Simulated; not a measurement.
## Na2S: the effect of functional

The system is Na2S.

```xyz
3
Lattice="0.0000 3.2067 3.2067 3.2067 0.0000 3.2067 3.2067 3.2067 0.0000" Properties=species:S:1:pos:R:3 pbc="T T T"
S     0.0000    0.0000    0.0000
Na    4.8100    4.8100    4.8100
Na    1.6033    1.6033    1.6033
```

The cell isn't the ideal one: volume scaled by 0.94.

Alike in all runs:

| Property | Result |
| --- | --- |
| Program | unnamed code |
| Task | single point |
| Potentials or basis | all-electron LAPW, scalar-relativistic |
| Cutoff | 150 eV (chosen from the basis error) |
| Basis error allowed | 0.002 eV/atom |
| k mesh | 7 × 7 × 7 |
| Occupations | fermi-dirac, width 0.05 eV |
| Spin | no spin polarisation |

Q: One run gave: gap on the mesh 2.44 eV; pressure -0.4 GPa. Which functional did it use?
A. LDA
B. r2SCAN
C. PBEsol

A: A.

```csv
functional,gap on the mesh (eV),pressure (GPa)
LDA,2.44,-0.4
PBEsol,2.56,1.3
r2SCAN,3.25,1.5
```

Runs at the PBE level aren't shown here.

Wall times with 3 atoms in the input: LDA single point, 1.8 s; PBEsol single point, 1.8 s; r2SCAN single point, 2.5 s. They ran on 2 threads of Arm Neoverse V1. This isn't a like-for-like benchmark. The hosts were shared, so the times are rough. The program was a development build.
